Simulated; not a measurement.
A relaxed cell of Ba₂ZrO₄ is given with its symmetry left out. It was relaxed at this level from a cell as deposited in COD.

The calculation used DFT PBE, scalar-relativistic, plane waves, PAW. Cutoff 420 eV, Γ-centred mesh, Gaussian smearing, no spin polarisation.

```yaml
crystal:
  lattice:
    - [-2.11103, 2.11103, 6.75406]
    - [2.11103, -2.11103, 6.75406]
    - [2.11103, 2.11103, -6.75406]
  atoms:
    - { symbol: Ba, position: [0.35270, 0.35270, 0.00000] }
    - { symbol: Ba, position: [0.64730, 0.64730, 0.00000] }
    - { symbol: Zr, position: [0.00000, 0.00000, 0.00000] }
    - { symbol: O, position: [0.15755, 0.15755, 0.00000] }
    - { symbol: O, position: [0.84245, 0.84245, 0.00000] }
    - { symbol: O, position: [0.50000, 0.00000, 0.50000] }
    - { symbol: O, position: [0.00000, 0.50000, 0.50000] }
```

Formation energies are uncorrected and refer to the elements' standard structures at the same level (O₂ as a molecule).

(1) Find its symmetry and describe it.

(2) What is its formation energy per atom?

(3) Is it a metal?

Results:

(1) I4/mmm (No. 139), the K2NiF4 type. Conventional cell: a = 4.222 Å, c = 13.508 Å. Ba has 1 O at 2.64 Å, 8 O at 2.90–2.99 Å and 4 Zr at 3.59 Å; Zr has 6 O at 2.11–2.13 Å and 8 Ba at 3.59 Å; O on a site of symmetry 4mm has 1 Zr at 2.13 Å, 1 Ba at 2.64 Å, 4 Ba at 2.99 Å and 4 O at 3.00 Å; around O on a site of symmetry mmm lie 2 Zr at 2.11 Å and 4 Ba at 2.90 Å.

(2) −3.089 eV/atom. Whether it is stable depends on the other phases of the system, which aren't compared here.

(3) No, the gap on the 8×8×8 mesh is 3.08 eV.

The last run used an 8×8×8 mesh for its 7-atom cell and Gaussian smearing of 0.02 eV. Kohn–Sham gaps at this level usually fall short of measured ones. A later test with randomly moved atoms came back to the same energy, though modes that don't fit the test's cell weren't probed.

Wall time of the runs with 7 atoms in the input, where recorded: PBE single point, 8 s; PBE cell relaxation (2 runs), 57 s to 2.4 min each. They ran on one thread of Intel Xeon Platinum 8259CL (Skylake/Cascade Lake). Launch command: `dft run input.yaml --threads 1 --pin off --max-ram 2560MiB --backend cpu --events-out ev --progress --plain --runs-dir out`. Each time covers all that its run computed. The hosts were shared, so the times are rough. The program was a development build.
